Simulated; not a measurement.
# CO2: the effect of functional

CO2:

```xyz
6
Lattice="2.6359 -2.3874 0.0000 2.6359 2.3874 0.0000 0.0000 0.0000 6.5872" Properties=species:S:1:pos:R:3 pbc="T T T"
O     2.6359    0.9239    4.0060
O     2.6359   -0.9239    2.5811
O     2.6359    1.4635    0.7124
O     2.6359   -1.4635    5.8747
C     2.6359    0.0000    3.2936
C     0.0000    0.0000    0.0000
```

The cell comes from a database or a generator and needn't be the stable form of this composition.

Alike in all runs:

| Property | Result |
| --- | --- |
| Program | unnamed code |
| Task | band structure |
| Potentials or basis | all-electron LAPW, scalar-relativistic |
| Basis error allowed | 0.002 eV/atom |
| k mesh | 8 × 8 × 4 |
| Occupations | fermi-dirac, width 0.05 eV |
| Spin | no spin polarisation |

| functional | cutoff | gap on the mesh (eV) | pressure (GPa) | largest force (eV/Å) |
| --- | --- | --- | --- | --- |
| PBEsol | 801 eV (chosen from the basis error) | 6.55 | 1.0 | 0.04 |
| LDA | 804 eV (chosen from the basis error) | ? | ? | ? |
| r2SCAN | 800 eV (chosen from the basis error) | 7.25 | -1.8 | 0.77 |

Problem. What does the run with functional LDA give?

Solution. gap on the mesh 6.33 eV; pressure -2.6 GPa; largest force 0.51 eV/Å.

Wall time of the runs with 6 atoms in the input: LDA band structure, 35 s; PBEsol band structure, 36 s; r2SCAN band structure, 37 s. They ran on 4 threads of Intel Xeon 6975P-C (Granite Rapids). This isn't a like-for-like benchmark. The hosts were shared, so the times are rough. The program was a development build.
